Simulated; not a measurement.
## Relaxation of ZrS

All numbers below come from DFT r2SCAN, scalar-relativistic, plane waves, PAW. Settings: 500 eV cutoff, 14×14×10 k-mesh, Gaussian smearing of 0.10 eV, no spin polarisation.

What was changed: biaxial strain in the a-b plane, c and atoms relaxed: -2.0 %.

Command:

```bash
dft run input.yaml --threads 1 --pin off --max-ram 2560MiB --backend cpu --events-out ev --progress --plain --runs-dir out
```

Input:

```yaml
crystal:
  lattice:
    - [2.5602152108, 2.5602152108, 0.0]
    - [-2.5602152108, 2.5602152108, 0.0]
    - [0.0, 0.0, 5.2876281496]
  atoms:
    - { symbol: Zr, position: [0.0, 0.0, 0.0] }
    - { symbol: Zr, position: [0.5, 0.5, 0.5] }
    - { symbol: S, position: [0.5, 0.5, 0.0] }
    - { symbol: S, position: [0.0, 0.0, 0.5] }
basis:
  ecutwfc: 500
kpoints:
  mp_grid: { grid: [14, 14, 10] }
hamiltonian:
  xc: r2scan
scf:
  occupations: { method: gaussian, width: 0.1 }
output:
  forces: true
  stress: true
  eigenvalues: true
relax:
  adjacent_minimum: "off"
  f_tol: 0.008
  max_steps: 40
  cell: { stress_tol: 0.015, fix: [a, b, gamma] }
```

F is the free energy. Steps run on the plane waves of an earlier cell, but the last one, and at times one on the way, on a freshly chosen basis, so a repeated geometry can differ a little in energy. The held parts of the cell keep their stress, so P needn't end at zero.

Steps:

| step | F − F(1) (eV) | largest force component (eV/Å) | V (Å³/atom) | P (GPa) |
| --- | --- | --- | --- | --- |
| 1 | 0.0000 | 0.000 | 17.329 | 4.59 |
| 2 | -0.0020 | 0.000 | 17.206 | 5.59 |
| 3 | -0.0021 | 0.000 | 17.234 | 5.36 |
| 4 | -0.0020 | 0.000 | 17.234 | 5.36 |

Relaxed structure:

```cif
data_structure
_symmetry_space_group_name_H-M 'P 1'
_symmetry_Int_Tables_number 1
_cell_length_a 3.6207
_cell_length_b 3.6207
_cell_length_c 5.2586
_cell_angle_alpha 90.000
_cell_angle_beta 90.000
_cell_angle_gamma 90.000
_cell_volume 68.94
loop_
_atom_site_label
_atom_site_type_symbol
_atom_site_fract_x
_atom_site_fract_y
_atom_site_fract_z
_atom_site_occupancy
Zr1 Zr 0.00000 0.00000 0.00000 1
Zr2 Zr 0.50000 0.50000 0.50000 1
S1 S 0.50000 0.50000 0.00000 1
S2 S 0.00000 0.00000 0.50000 1
```

Symmetry: I4/mmm, No. 139, tetragonal system. Conventional cell: a = 3.621 Å, b = 3.621 Å, c = 5.259 Å, α = 90.00°, β = 90.00°, γ = 90.00°. Around Zr (site symmetry 4/mmm) lie 6 S at 2.56 to 2.63 Å. Around S (site symmetry 4/mmm) lie 6 Zr at 2.56 to 2.63 Å.

The run converged. Time: 5.5 min on 1 thread of Intel(R) Xeon(R) Processor @ 2.50GHz (Skylake/Cascade Lake) (shared host), peak memory 0.81 GiB.